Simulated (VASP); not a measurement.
# Si (C2/m) in VASP: single point with PBE

Aim: the single point of Si with PBE.

Program: VASP 6.6.1. These are calculated values, not measurements. Logs are shortened: lines on timing, memory, paths and dates and some standing lists are left out, and cuts for length are marked.

**1. The cell of the first run**

It takes space group C2/m (No. 12, monoclinic). Conventional cell: a = 4.511 Å, b = 2.926 Å, c = 2.362 Å, α = 90.00°, β = 113.48°, γ = 90.00°. Within 3.1 Å of Si (site symmetry 2/m) lie 12 Si at 2.36 to 2.93 Å.

**2. Single point, PBE**

Contents of INCAR:

```
PREC = Accurate ; ENCUT = 520
EDIFF = 1E-6 ; ISMEAR = 1
SIGMA = 0.1 ; LREAL = F
LASPH = T ; NELM = 100
ALGO = Normal ; ISIF = 2
LWAVE = F ; LCHARG = F
GGA = PE ; NBANDS = 8
```

Contents of KPOINTS:

```
Automatic mesh
0
Gamma
  17 17 17
```

Contents of POSCAR:

```
Si
1.0
    0.1776312036      1.6652698213      1.6652698213
    2.1729778895     -0.1129555170      1.9558565418
    2.1729778895      1.9558565418     -0.1129555170
Si
1
Direct
    0.0000000000      0.0000000000      0.0000000000
```

Potentials or basis: VASP PAW PBE potentials, release 64 (Si).

Command:

```bash
$ cat potpaw_PBE.64/Si/POTCAR > POTCAR
$ mpirun -np 1 vasp_std > vasp.out
```

OUTCAR:

```text
PREC = Accurate
   ENCUT = 520
   EDIFF = 1E-6
   ISMEAR = 1
   LREAL = F
   LASPH = T
   NELM = 100
   ISIF = 2
   GGA = PE

 ion  position               nearest neighbor table
   1  0.000  0.000  0.000-

  LATTYP: Found a base centered monoclinic cell.
 ALAT       =     4.5112937060
 B/A-ratio  =     0.6485372627
 C/A-ratio  =     0.5235164906
 COS(beta)  =    -0.3984957185

  Lattice vectors:

 A1 = (   1.9953466859,  -1.7782253383,   0.2905867205)
 A2 = (   1.9953466859,   0.2905867205,  -1.7782253383)
 A3 = (   0.1776312036,   1.6652698213,   1.6652698213)

Analysis of symmetry for initial positions (statically):
=====================================================================
 Subroutine PRICEL returns:
 Original cell was already a primitive cell.

 Routine SETGRP: Setting up the symmetry group for a
 base centered monoclinic supercell.

 Subroutine GETGRP returns: Found  4 space group operations
 (whereof  4 operations were pure point group operations)
 out of a pool of  4 trial point group operations.

The static configuration has the point symmetry C_2h.

Analysis of symmetry for dynamics (positions and initial velocities):
=====================================================================
 Subroutine PRICEL returns:
 Original cell was already a primitive cell.

 Routine SETGRP: Setting up the symmetry group for a
 base centered monoclinic supercell.

 Subroutine GETGRP returns: Found  4 space group operations
 (whereof  4 operations were pure point group operations)
 out of a pool of  4 trial point group operations.

The dynamic configuration has the point symmetry C_2h.

 Subroutine INISYM returns: Found  4 space group operations
 (whereof  4 operations are pure point group operations),
 and found     1 'primitive' translations

----------------------------------------------------------------------------------------

                                     Primitive cell

  volume of cell :      14.2951

  direct lattice vectors                    reciprocal lattice vectors
     0.177631204  1.665269821  1.665269821    -0.266707056  0.314476213  0.314476213
     2.172977889 -0.112955517  1.955856542     0.241000035 -0.254538103  0.228831082
     2.172977889  1.955856542 -0.112955517     0.241000035  0.228831082 -0.254538103

  length of vectors
     2.361736649  2.925742072  2.925742072     0.518578086  0.418609994  0.418609994

  position of ions in fractional coordinates (direct lattice)
[... 79 lines left out ...]
   EDIFFG = 0.1E-04   stopping-criterion for IOM
   NSW    =      0    number of steps for IOM
   IBRION =     -1    ionic relax: 0-MD 1-quasi-New 2-CG
   NFREE  =      0    steps in history (QN), initial steepest desc. (CG)
   ISIF   =      2    stress and relaxation
   ISYM   =      2    0-nonsym 1-usesym 2-fastsym
   POTIM  = 0.5000    time-step for ionic-motion
   TEBEG  =    0.0;   TEEND  =   0.0 temperature during run
   PSTRESS=    0.0 pullay stress
   NELECT =       4.0000    total number of electrons
   NUPDOWN=      -1.0000    fix difference up-down
   EMIN   =  10.00;   EMAX   =-10.00  energy-range for DOS
   EFERMI =   0.00;   METHOD = LEGACY
   ISMEAR =     1;   SIGMA  =   0.10  broadening in eV -4-tet -1-fermi 0-gaus
   EFERMI_NEDOS =   21; number of points for ismear=-14 and -15
   IALGO  =     38    algorithm
   IMIX   =      4    mixing-type and parameters
     AMIX     =   0.40;   BMIX     =  1.00
     AMIX_MAG =   1.60;   BMIX_MAG =  1.00
  volume/ion in A,a.u.               =      14.30        96.47
  Fermi-wavevector in a.u.,A,eV,Ry     =   1.070776  2.023473 15.599914  1.146561
  Thomas-Fermi vector in A             =   2.206496
   LORBIT       =      0    0 simple, 1 ext, 2 COOP (PROOUT), +10 PAW based schemes
   GGA     = PE    functional components
   LHFCALC =     F    Hartree Fock is set to
   AEXX    =    0.0000 exact exchange contribution
   IVDW    =     0    specifies the selected vdW correction
   LEPSILON=     F    determine dielectric tensor
   LRPA    =     F    only Hartree local field effects (RPA)
 non-spin polarized calculation
 Methfessel and Paxton  Order N= 1 SIGMA  =   0.10
  energy-cutoff  :      520.00
  volume of cell :       14.30
 maximum number of plane-waves:       398
 NGX is ok and might be reduce to    18
   NGX =  9   NGY = 11   NGZ = 11

 number of electron       4.0000000 magnetization

 Free energy of the ion-electron system (eV)
  ---------------------------------------------------
  ext. energy  EPLUGINS =         0.00000000
  ---------------------------------------------------
  free energy    TOTEN  =        -4.81344158 eV

  energy without entropy =       -4.81347980  energy(sigma->0) =       -4.81345432

 E-fermi :  10.2539     XC(G=0): -11.2082

 val. band max:       10.2521498027   @ k =   0.4118   0.0588   0.0588
 cond. band min:      10.2553531571   @ k =   0.2941   0.4118   0.2353
 fundamental gap:      0.0032033544
 Fermi energy:        10.2539380705

 k-point     1 :       0.0000    0.0000    0.0000
  band No.  band energies     occupation
      1      -4.3230      2.00000
      2      18.0193      0.00000
      3      19.4149      0.00000
      4      19.4843      0.00000
      5      19.8996      0.00000
      6      24.4121      0.00000
      7      25.9379      0.00000
      8      28.0294      0.00000
[... 243 lines left out ...]
 k-point    24 :      -0.1765    0.0588    0.0000
  band No.  band energies     occupation
      1      -2.8102      2.00000
      2      14.5819      0.00000
      3      17.2950      0.00000
      4      19.3251      0.00000
      5      21.8656      0.00000
      6      21.9664      0.00000
      7      24.0360      0.00000
      8      26.6072      0.00000

 [... further k-points ...]

------------------------ aborting loop because EDIFF is reached ----------------------------------------

  FORCE on cell =-STRESS in cart. coord.  units (eV):
  Direction    XX          YY          ZZ          XY          YZ          ZX
  --------------------------------------------------------------------------------------
  -------------------------------------------------------------------------------------
  Total        0.0944066      0.7836958      0.7836958      0.1603039      0.9326528      0.1603039
  in kB       10.5809424     87.8353972     87.8353972     17.9666056    104.5302586     17.9666057
  external PRESSURE =      62.0839123 kB  Pullay stress =       0.0000000 kB

 VOLUME and BASIS-vectors are now :
 -----------------------------------------------------------------------------
  energy-cutoff  :      520.00
  volume of cell :       14.30
      direct lattice vectors                 reciprocal lattice vectors
     0.177631204  1.665269821  1.665269821    -0.266707056  0.314476213  0.314476213
     2.172977889 -0.112955517  1.955856542     0.241000035 -0.254538103  0.228831082
     2.172977889  1.955856542 -0.112955517     0.241000035  0.228831082 -0.254538103

 POSITION                                       TOTAL-FORCE (eV/Angst)
 -----------------------------------------------------------------------------------
      0.00000      0.00000      0.00000        -0.000000      0.000000      0.000000
 -----------------------------------------------------------------------------------
    total drift:                                0.000000     -0.000000      0.000000

  FREE ENERGIE OF THE ION-ELECTRON SYSTEM (eV)
  ---------------------------------------------------
  free  energy   TOTEN  =        -4.8134415829 eV

  energy  without entropy=       -4.8134797957  energy(sigma->0) =       -4.81345432
```

stdout:

```text
POSCAR found type information on POSCAR Si
 POSCAR found :  1 types and       1 ions
 scaLAPACK will be used
 LDA part: xc-table for (Slater+PW92), standard interpolation
 POSCAR, INCAR and KPOINTS ok, starting setup
 FFT: planning ... GRIDC
 FFT: planning ... GRID_SOFT
 FFT: planning ... GRID
 WAVECAR not read
 entering main loop
```

It took 44 s on 1 thread of Intel Xeon 6975P-C (Granite Rapids), shared host; peak memory 0.22 GiB.

What came out:

```
Free energy            : -4.8134 eV
Pressure               : 6.2 GPa
Band gap on the k mesh : zero (band 2 reaches 18.08 eV, above the bottom of band 3 at 6.17 eV)
```

Levels at points of the mesh, in eV from the Fermi level:
| k point | band 1 | band 2 | band 3 | band 4 | band 5 | band 6 |
| --- | --- | --- | --- | --- | --- | --- |
| (0.00, 0.00, 0.00) | -14.58 | 7.77 | 9.16 | 9.23 | 9.65 | 14.16 |
